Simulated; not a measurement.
# CdAg: energy less free atoms and pressure against volume scale

Periodic Kohn-Sham DFT of a crystal at fixed atoms, scaled to volume_scale times the given cell; pressure positive in compression, energy less spherical unpolarised free atoms, largest_vzz the field gradient of largest size among the nuclei. The results are calculated, by an electronic-structure code.

The cell before it is scaled or strained (space group Pm-3m, No. 221):
```
cell vectors (Å)
   3.3300     0.0000     0.0000
   0.0000     3.3300     0.0000
   0.0000     0.0000     3.3300
atoms (fractions of the cell vectors)
Cd  0.50000  0.50000  0.50000
Ag  0.00000  0.00000  0.00000
```

Settings of every row: method all-electron LAPW; functional PBE; relativity scalar; k mesh 10x10x10; filling fermi-dirac; smearing width 0.03 eV; basis error target 0.25 meV/atom; nucleus gaussian.

Atom start moment: 0 on all atoms.

```csv
row,volume scale,V (Å³/atom),energy less free atoms (eV/atom),pressure (GPa)
1,0.9405,17.364,-1.7274,11.385
2,0.97,17.909,?,?
3,1,18.463,-1.7794,4.241
4,1.03,19.017,-1.7892,1.539
5,1.06,19.571,-1.7906,-0.685
```

Question: what energy less free atoms and pressure should row 2 give?

Worked fit of energy less free atoms. Take u = (V_r/V)^(2/3) − 1 with V_r = 18.74 Å³ an atom, which is twice the finite (Eulerian) strain; such expansions in the strain, on which the Birch-Murnaghan equation of state is built, carry the rest volume and the bulk modulus. The shown rows have u = 0.05216, 0.00998, -0.00973, -0.02851. Least squares give energy less free atoms = −1.78551 + 0.5076 × u + 11.622 × u² eV/atom; a straight line predicts inner rows, each left out in turn, worse (root mean square 0.012 against 0.00031 eV/atom). The rows lie off it by 0.0000, -0.0001, 0.0001, -0.0001. Its lowest point lies at u = -0.0218, or V = 19.37 Å³ an atom, and the curvature there gives the bulk modulus at fixed shape and fractions, B = (4/9)(1 + u)² E″(u)/V = 81.8 GPa. The withheld row has u = 0.0307, so the fit gives −1.78551 + 0.5076 × (0.0307) + 11.622 × (0.0307)² = -1.7590 eV/atom.

The calculation gave -1.7593 eV/atom. The fit lies 0.0003 eV/atom (0.47 % of the column's range) above it; its largest miss of a shown row is 0.0001 eV/atom.

Worked fit of pressure. Take u = (V_r/V)^(2/3) − 1 with V_r = 18.74 Å³ an atom, which is twice the finite (Eulerian) strain; such expansions in the strain, on which the Birch-Murnaghan equation of state is built, carry the rest volume and the bulk modulus. The shown rows have u = 0.05216, 0.00998, -0.00973, -0.02851. Least squares give pressure = 2.8223 + 137.5 × u + 510.9 × u² GPa; a straight line predicts inner rows, each left out in turn, worse (root mean square 0.51 against 0.013 GPa). The rows lie off it by 0.001, -0.004, 0.006, -0.002 (root mean square 0.0038 GPa). The pressure vanishes at u = -0.0224, or V = 19.39 Å³ an atom, and there the bulk modulus at fixed shape and fractions is B = −V dP/dV = (2/3)(1 + u) dP/du = 74.7 GPa. The withheld row has u = 0.0307, so the fit gives 2.8223 + 137.5 × (0.0307) + 510.9 × (0.0307)² = 7.525 GPa.

The calculation gave 7.508 GPa. The fit lies 0.017 GPa (0.14 % of the column's range) above it; its largest miss of a shown row is 0.006 GPa.

Timing: 5 timed runs behind this (inputs of 2 atoms) needed 20 to 31 s of wall time each (median 24 s), on one thread (processor not recorded). The program was a development build.
